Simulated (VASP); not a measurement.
## Ag3Au: relaxation of cell and atoms with PBE

Crystal: Ag3Au.

```
Ag Au
1.0
     4.11109    0.00000    0.00000
     0.00000    4.11109    0.00000
     0.00000    0.00000    4.11109
Ag Au
3 1
Direct
  0.50000 0.00000 0.50000
  0.00000 0.50000 0.50000
  0.50000 0.50000 0.00000
  0.00000 0.00000 0.00000
```

The cell comes from a database or a generator and needn't be the stable form of this composition.

```
Program                : VASP 6.6.1
Task                   : relaxation of cell and atoms
Functional             : PBE
Potentials or basis    : VASP PAW PBE potentials, release 64 (Ag, Au)
Cutoff                 : 600 eV
k mesh                 : 10 × 10 × 10
Occupations            : gaussian, width 0.1 eV
Spin                   : no spin polarisation
Dipole correction      : no
Further INCAR settings : ALGO = Fast; EDIFF = 1e-06; IBRION = 2; EDIFFG = -0.005; NSW = 100; ISIF = 3
```

The relaxed volume is 17.80 Å³/atom. The relaxed cell is a = 4.144 Å, b = 4.144 Å, c = 4.144 Å, α = 90.00°, β = 90.00°, γ = 90.00°. The space group after relaxing (to 0.05 Å) is Pm-3m (No. 221), the energy gained by relaxing is 3.6 meV/atom and the ionic steps are 6. The pressure after relaxing is 0.0 GPa and the band gap on the k mesh is none (metal or under the smearing width).

Step by step:
```
step  energy change (eV)  largest force (eV/Å)  pressure (GPa)  volume (Å³)
   1              0.0000                0.0000            2.71        69.48
   2             -0.0073                0.0000           -1.73        72.47
   3             -0.0142                0.0000            0.11        71.21
   4             -0.0142                0.0000           -0.11        71.29
   5             -0.0142                0.0000           -0.06        71.25
   6             -0.0142                0.0000            0.02        71.18
```

Final structure:
```yaml
crystal:
  lattice:
    - [4.14440, 0.00000, 0.00000]
    - [0.00000, 4.14440, 0.00000]
    - [0.00000, 0.00000, 4.14440]
  atoms:
    - { symbol: Ag, position: [0.50000, 0.00000, 0.50000] }
    - { symbol: Ag, position: [0.00000, 0.50000, 0.50000] }
    - { symbol: Ag, position: [0.50000, 0.50000, 0.00000] }
    - { symbol: Au, position: [0.00000, 0.00000, 0.00000] }
```

Levels at points of the mesh, in eV from the Fermi level:
| k point | band 19 | band 20 | band 21 | band 22 | band 23 | band 24 | band 25 | band 26 |
| --- | --- | --- | --- | --- | --- | --- | --- | --- |
| (0.00, 0.00, 0.00) | -2.18 | -2.18 | -2.18 | 1.55 | 1.55 | 1.55 | 5.14 | 6.89 |
| (0.50, 0.00, 0.00) | -3.32 | -2.93 | -2.73 | -2.19 | 5.68 | 5.68 | 5.73 | 6.16 |
| (0.50, 0.50, 0.00) | -3.33 | -3.33 | -0.94 | -0.60 | -0.60 | 0.04 | 8.55 | 8.90 |
| (0.50, 0.50, 0.50) | -2.49 | -2.49 | -0.39 | -0.39 | -0.39 | -0.31 | 1.80 | 3.81 |

It took 2.4 min on 1 thread of Intel(R) Xeon(R) 6975P-C (Granite Rapids), with other jobs on the host, peak memory 0.3 GiB.

Spin-orbit coupling is left out, which matters for the levels of Au.
